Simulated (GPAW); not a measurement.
Write an ASE script for GPAW 26.7.0 that does the following.

| Item | Value |
| --- | --- |
| Task | single point |
| Functional | PBE |
| Potentials or basis | GPAW PAW data sets (gpaw-data 1.2.1) |
| Cutoff | 450 eV |
| Basis | pw |
| k mesh | 6 × 6 × 3 |
| Occupations | fermi-dirac, width 0.05 eV |
| Spin | no spin polarisation |
| Maxiter | 120 |
| Convergence | default |

Crystal: HfTe2.

```
CELL_PARAMETERS angstrom
3.99240 0.00000 0.00000
-1.99620 3.45752 0.00000
0.00000 0.00000 7.03236
ATOMIC_POSITIONS crystal
Hf 0.00000 0.00000 0.00000
Te 0.66667 0.33333 0.75270
Te 0.33333 0.66667 0.24730
```

The cell is a database's computed one.

The input as run:

run.py

```python
from ase.dft.bandgap import bandgap
from ase.io import write
from ase.spacegroup import crystal
from ase.units import GPa
from gpaw import GPAW, PW

# Hf 1a
# Te 2d
atoms = crystal(['Hf', 'Te'],
                basis=[[0.0, 0.0, 0.0],
                       [0.6666666667, 0.3333333333, 0.75269935]],
                spacegroup=164, setting=1,  # P-3m1
                cellpar=[3.99240015, 3.99240015, 7.03236271, 90.0, 90.0, 120.0],
                primitive_cell=True)

calc = GPAW(mode=PW(450),
            xc='PBE',
            kpts={'size': (6, 6, 3), 'gamma': True},
            occupations={'name': 'fermi-dirac', 'width': 0.05},
            nbands=24,
            maxiter=120,
            txt='gpaw.txt')
atoms.calc = calc
energy = atoms.get_potential_energy()
forces = atoms.get_forces()
stress = atoms.get_stress()
calc.write('gs.gpw')
write('result.traj', atoms)
print(f'Energy: {energy:.6f} eV')
print('Forces (eV/A):')
print(forces.round(4))
print('Stress (GPa):', (stress / GPa).round(3))
print('Fermi level:', round(calc.get_fermi_level(), 4), 'eV')
print(f'Gap: {bandgap(calc)[0]:.4f} eV, direct: {bandgap(calc, direct=True)[0]:.4f} eV')
```

Potentials or basis: GPAW PAW data sets (gpaw-data 1.2.1), pw.

The run is started by

```console
$ OMP_NUM_THREADS=1 python run.py
```

Results of the run:

| Quantity | Value |
| --- | --- |
| Pressure | 0.4 GPa |
| Largest force | 0.220 eV/Å |
| Band gap on the k mesh | none (metal or under the smearing width) |

Caveat: the cutoff is short for stress and forces, so pressures can be off by a GPa or more; this functional lacks dispersion, which binds the layers, so the pressure and a relaxed spacing across them are unreliable.

Run time: 13 s on 1 thread of Arm Neoverse V2 (shared host), peak memory 0.16 GiB.
